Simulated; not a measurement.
## ScBi (Fm-3m): phonons

Method: PBEsol, all-electron LAPW, scalar-relativistic.

Cell and atoms were relaxed beforehand by PAW with this functional.

The structure is one entry of a database and needn't be the stable phase.

Command:

```sh
dft run input.yaml --threads 1 --pin off --max-ram 3072MiB --backend cpu --events-out ev --progress --plain --runs-dir out
```

Input file:

```yaml
crystal:
  lattice:
    - [0.0, 2.96990424145, 2.96990424145]
    - [2.96990424145, 0.0, 2.96990424145]
    - [2.96990424145, 2.96990424145, 0.0]
  atoms:
    - { symbol: Sc, position: [0.5, 0.5, 0.5] }
    - { symbol: Bi, position: [0.0, 0.0, 0.0] }
kpoints:
  mp_grid: { grid: [10, 10, 10] }
scf:
  occupations: { method: fermi_dirac, width: 0.1 }
hamiltonian:
  xc: pbesol
  pseudopotentials: { kind: all_electron, lapw: { basis_error: 0.001 } }
phonons:
  qmesh: [2, 2, 2]
  qpath:
    path:
      - [0.0, 0.0, 0.0]
      - [0.5, 0.0, 0.5]
      - [0.625, 0.25, 0.625]
      - [0.375, 0.375, 0.75]
      - [0.0, 0.0, 0.0]
      - [0.5, 0.5, 0.5]
      - [0.5, 0.25, 0.75]
      - [0.5, 0.0, 0.5]
    npoints: 6
  temperatures: { t_min: 0, t_max: 1000, t_step: 100 }
```

Output:

```
Warning: RAYON_NUM_THREADS=1 ignored (pool sized by the plan → 1); use --threads N
LAPW: plane waves up to 7.703 Å⁻¹, error target 1.0e-3 eV per atom; small_component_spin mean_spin; Sc in spheres of 1.381 Å, 11 of its electrons in bands, Dirac shells []; Bi in spheres of 1.499 Å, 37 of its electrons in bands, ...
Engine: dft, aarch64-unknown-linux-gnu
Pseudopotentials: kind: all_electron
Pseudopotential: Sc, LAPW, valence charge 11, lapw/all_electron/scalar/gaussian/Sc, Koelling and Harmon's equation, gaussian nucleus
Pseudopotential: Bi, LAPW, valence charge 37, lapw/all_electron/scalar/gaussian/Bi, Koelling and Harmon's equation, gaussian nucleus
Functional definition: PBEsol
  exchange = pbesol_x
  correlation = pbesol_c
Crystal: 4 atoms, lattice volume = 104.782 Å³
Basis set: ecut = 226.09887087020238 eV, 823 PW (Γ), FFT grids on a1, a2, −a1+a2+a3, exchange–correlation at level 2
Bands: 58, of which v1, the nominal top of the filled ones, is band 48 counted from 1 (47 counted from 0)
Symmetry: 32 space group operations
k-points: 63 of 500
Non-local potential: Sc, projectors of the file, none
Non-local potential: Bi, projectors of the file, none
Initial density: superposition of atomic densities (chi_scale 0.1, normalization cell, long waves kept (reshape's long-wave potential 0.00 eV rms))
Initial wavefunctions: plane waves of lowest kinetic energy (no species holds an atomic orbital)
Functional: x = pbesol(κ = 0.804, μ = 0.12345679012345678), c = pbesol(β = 0.046)
iter 1 solved again at ethr=4.87e-4 eV; its pass at ethr=1.00e-1 eV (dr2=4.68e-1 eV) is discarded
SCF iter   1: F=—  HF=-1212648.273238 eV  |F-HF|=—  |Δ(HF+E_count)|=         —  Δρ=1.67e-2  dr2=4.69e-1  ethr=4.87e-4  ⟨swp⟩=2.3  Hψ=22906  notcnv=0
preconditioner: auto → Kerker (q_TF=auto, 2.689 Å⁻¹)  [metal: Δε(μ)=0.117 eV  Ē_g=6.784 eV  σ=0.100 eV  W_gap=0.28  n_scr=36 (ndim 8)  ℏωp=14.5 eV  f_vac=0.000  D(μ)=0.65/eV (n_scr^D=2)]
SCF iter   2: F=—  HF=-1212648.136052 eV  |F-HF|=—  |Δ(HF+E_count)|=   1.37e-1  Δρ=9.59e-3  dr2=1.42e-1  ethr=4.87e-4  ⟨swp⟩=2.0  Hψ=11324  notcnv=0
SCF iter   3: F=—  HF=-1212648.144856 eV  |F-HF|=—  |Δ(HF+E_count)|=   8.80e-3  Δρ=7.22e-3  dr2=1.03e-1  ethr=1.48e-4  ⟨swp⟩=2.0  Hψ=10766  notcnv=0
iter 4 solved again at ethr=2.34e-6 eV; its pass at ethr=1.07e-4 eV (dr2=2.24e-3 eV) is discarded
SCF iter   4: F=—  HF=-1212648.139113 eV  |F-HF|=—  |Δ(HF+E_count)|=   5.74e-3  Δρ=1.38e-3  dr2=2.24e-3  ethr=2.34e-6  ⟨swp⟩=2.1  Hψ=17439  notcnv=0
SCF iter   5: F=—  HF=-1212648.138015 eV  |F-HF|=—  |Δ(HF+E_count)|=         —  Δρ=1.00e-3  dr2=2.39e-3  ethr=2.34e-6  ⟨swp⟩=2.8  Hψ=10925  notcnv=0
the basis was enlarged: its passes take 68.1 KiB over the memory plan, 1 of 1 planned eigensolver slots
SCF iter   6: F=—  HF=-1212648.137179 eV  |F-HF|=—  |Δ(HF+E_count)|=   8.37e-4  Δρ=3.95e-4  dr2=1.80e-4  ethr=2.34e-6  ⟨swp⟩=2.0  Hψ=10770  notcnv=0
SCF iter   7: F=—  HF=-1212648.137091 eV  |F-HF|=—  |Δ(HF+E_count)|=   8.75e-5  Δρ=2.37e-4  dr2=8.23e-5  ethr=1.87e-7  ⟨swp⟩=2.0  Hψ=10772  notcnv=0
SCF iter   8: F=—  HF=-1212648.137102 eV  |F-HF|=—  |Δ(HF+E_count)|=   1.09e-5  Δρ=4.25e-5  dr2=2.46e-6  ethr=8.57e-8  ⟨swp⟩=2.0  Hψ=10772  notcnv=0
[... 70 lines left out ...]
SCF iter   2: F=—  HF=-1212648.136846 eV  |F-HF|=—  |Δ(HF+E_count)|=   1.44e-5  Δρ=1.44e-4  dr2=4.65e-5  ethr=9.65e-8  ⟨swp⟩=2.0  Hψ=24107  notcnv=0
SCF iter   3: F=—  HF=-1212648.136836 eV  |F-HF|=—  |Δ(HF+E_count)|=   1.01e-5  Δρ=4.58e-5  dr2=7.14e-6  ethr=4.85e-8  ⟨swp⟩=2.1  Hψ=24119  notcnv=0
SCF iter   4: F=—  HF=-1212648.136835 eV  |F-HF|=—  |Δ(HF+E_count)|=   1.19e-6  Δρ=2.31e-5  dr2=3.14e-6  ethr=7.43e-9  ⟨swp⟩=2.1  Hψ=24115  notcnv=0
SCF iter   5: F=—  HF=-1212648.136834 eV  |F-HF|=—  |Δ(HF+E_count)|=   5.72e-7  Δρ=1.50e-5  dr2=1.24e-6  ethr=3.27e-9  ⟨swp⟩=2.1  Hψ=24130  notcnv=0
SCF iter   6: F=—  HF=-1212648.136834 eV  |F-HF|=—  |Δ(HF+E_count)|=   2.20e-7  Δρ=7.08e-6  dr2=2.21e-7  ethr=1.29e-9  ⟨swp⟩=2.0  Hψ=24107  notcnv=0
SCF iter   7: F=—  HF=-1212648.136834 eV  |F-HF|=—  |Δ(HF+E_count)|=   2.12e-8  Δρ=3.68e-6  dr2=8.81e-8  ethr=2.30e-10  ⟨swp⟩=2.0  Hψ=24107  notcnv=0
SCF iter   8: F=—  HF=-1212648.136834 eV  |F-HF|=—  |Δ(HF+E_count)|=   2.37e-8  Δρ=1.58e-6  dr2=1.03e-8  ethr=9.18e-11  ⟨swp⟩=2.9  Hψ=24376  notcnv=0
SCF iter   9: F=—  HF=-1212648.136834 eV  |F-HF|=—  |Δ(HF+E_count)|=   3.26e-9  Δρ=1.15e-6  dr2=3.05e-9  ethr=1.07e-11  ⟨swp⟩=2.4  Hψ=24194  notcnv=0
SCF iter  10: F=—  HF=-1212648.136834 eV  |F-HF|=—  |Δ(HF+E_count)|=  4.66e-10  Δρ=8.46e-7  dr2=1.37e-9  ethr=5.30e-12 (applied; sched 3.18e-12)  ⟨swp⟩=2.0  Hψ=24107  notcnv=0
iter 11 solved again at ethr=1.00e-12 eV; its pass at ethr=1.43e-12 eV (dr2=1.23e-10 eV) is discarded
SCF iter  11: F=-1212648.136834 eV  HF=-1212648.136834 eV  |F-HF|=2.33e-10  |Δ(HF+E_count)|=   1.16e-9  Δρ=2.27e-7  dr2=1.23e-10  ethr=3.69e-12 (applied; sched 1.00e-12)  ⟨swp⟩=2.0  Hψ=40882  notcnv=0
SCF 6 converged in 11 iterations: F = -1212648.136834 eV  dr2 = 1.23e-10
SCF converged after 11 iterations
Free energy (F): -1212648.137102 eV
Harris-Foulkes:  -1212648.137102 eV  (|F-HF|=9.31e-10)
Internal energy: -1212648.111849 eV  (E = F + TS)
E sigma→0 (E₀):  -1212648.124476 eV
Entropy (-TS):   -0.025253 eV (-6.313 meV/atom)
Fermi energy:    13.839215 eV
--- Per-component energies (eV) ---
  E_band       = -5558.035206
  E_kinetic    = 1397475.522139
  E_xc         = -23380.451862
  E_electrostatic = -2586743.182126  (all electrons and nuclei)
  E_smearing   = -0.025253  (= −TS)
  E_closure    = 0.000000  (closes the sum)
  Σ components = -1212648.137102   (vs F -1212648.137102, Δ=0.00e0)
  Basis errors (estimates in eV, not in F): energy 2.8e-4 per atom: plane waves 2.4e-4 (1.3e-4 summed), levels above the bands 2.6e-17, relativity 1.2e-8, radial functions 3.5e-5, core shells 5.6e-7; eigenvalues (radial functions ...
--- Forces (eV/Å), atoms counted from 1 ---
  atom   1  Sc     0.00000000     0.00000000    -0.00000000
  atom   2  Bi     0.00000000     0.00000000     0.00000000
  atom   3  Sc    -0.00000000    -0.00000000    -0.00000000
  atom   4  Bi    -0.00000000    -0.00000000    -0.00000000
  max |Σ_I F_I| component: 4.68e-31 eV/Å
--- Phonons: 4 displaced members + 2 references (amplitude of the first 0.01 Å, Σ member SCF iterations 39) ---
  ASR residual: 1.665e-4 → 0.000e0 eV/Å²; symmetrization residual: 4.260e-4 eV/Å²
  largest component of a force at the reference: 6.4e-31 eV/Å
  ASR residual per site (eV/Å²): 1.43e-4 1.66e-4
  Γ frequencies (cm⁻¹): 0.00 0.00 0.00 195.43 195.43 195.43
--- Phonons (by wavevector): 3 wavevectors in 2 supercells ---
  supercell 1 (2 cells, vectors [1, 0, 0], [0, 1, -1], [0, 0, 2] in multiples of the cell's): 2 displaced members by 0.01 Å; free energy -1212648.137102 eV; taken off its force constants: by the sum rule 1.7e-4, by the ...
  symmetry images taken by strict's conditions (phonons.symmetry_images: auto; settled by no image being taken that strict refuses)
  supercell 2 (2 cells, vectors [1, 0, 0], [0, 1, 0], [0, 0, 2] in multiples of the cell's): 2 displaced members by 0.01 Å; free energy -1212648.137102 eV; taken off its force constants: by the sum rule 1.4e-4, by the ...
  symmetry images taken by strict's conditions (phonons.symmetry_images: auto; settled by no image being taken that strict refuses)
  q = [0.0000, 0.0000, 0.0000] (star 1, supercell 1; hermiticity 0.00e0, symmetrization 6.29e-5): -0.00 0.00 0.00 195.43 195.43 195.43
  q = [0.0000, 0.0000, -0.5000] (star 4, supercell 2; hermiticity 1.04e-16, symmetrization 5.83e-16): 90.09 90.09 105.35 159.90 159.90 222.14
  q = [0.0000, -0.5000, -0.5000] (star 3, supercell 1; hermiticity 1.92e-16, symmetrization 5.76e-16): 45.22 49.63 49.63 190.78 190.78 194.25
  joined force constants: q→R imaginary residual 4.46e-17
  density of states and harmonic sums: on the 18×18×18 q-mesh, interpolated from the force constants of a 2×2×2 supercell (no non-analytic term)
  largest difference from the sums on the solved wave vectors: F 8.27e-2 eV, S 1.15e-4 and C_V 3.23e-5 eV/K
```

The calculation finished and met its thresholds.

### Phonons on the q mesh

Harmonic phonons of a crystal by Kohn-Sham DFT at the given cell, standard atomic masses, acoustic sum rule imposed; negative wavenumbers are unstable modes; one row a degenerate set, branches counted upwards.

| Property | Result |
| --- | --- |
| Unstable phonons | no |

```tsv
point	q a (r.l.u.)	q b (r.l.u.)	q c (r.l.u.)	branch	phonon wavenumber (cm⁻¹)	degeneracy
Gamma	0	0	0	4	195.4	3
L	0.5	0	0	1	90.1	2
L	0.5	0	0	3	105.4	1
L	0.5	0	0	4	159.9	2
L	0.5	0	0	6	222.1	1
X	0.5	0.5	0	1	45.2	1
X	0.5	0.5	0	2	49.6	2
X	0.5	0.5	0	4	190.8	2
X	0.5	0.5	0	6	194.2	1
```

### Harmonic thermodynamics

Sums over wave vectors interpolated from the q mesh.

| Property | Result |
| --- | --- |
| Zero point energy | 24.01 meV/atom |

```csv
temperature (K),phonon heat capacity (k_B/atom),phonon entropy (k_B/atom),phonon free energy (meV/atom)
100,2.217,2.002,16.82
200,2.757,3.755,-8.59
300,2.887,4.902,-46.19
400,2.935,5.74,-92.21
500,2.958,6.398,-144.6
600,2.971,6.939,-202.1
700,2.978,7.397,-264
800,2.983,7.795,-329.4
900,2.987,8.147,-398.2
1000,2.989,8.462,-469.8
```

Zone-centre phonons:

Optical zone-centre levels upwards with Mulliken labels, activity, and the element with most of the kinetic energy.

* Point group: m-3m

```tsv
number	phonon wavenumber (cm⁻¹)	label	infrared	raman	lead element
1	195.4	T1u	yes	no	Sc
```

Known limits: responses of metals move with mesh and smearing; no spin-orbit coupling on heavy atoms; coarse q mesh; activity by symmetry alone, a metal screens infrared modes.

It took 24 min on 1 thread of Arm Neoverse V2, with other jobs on the host, peak memory 1.2 GiB.
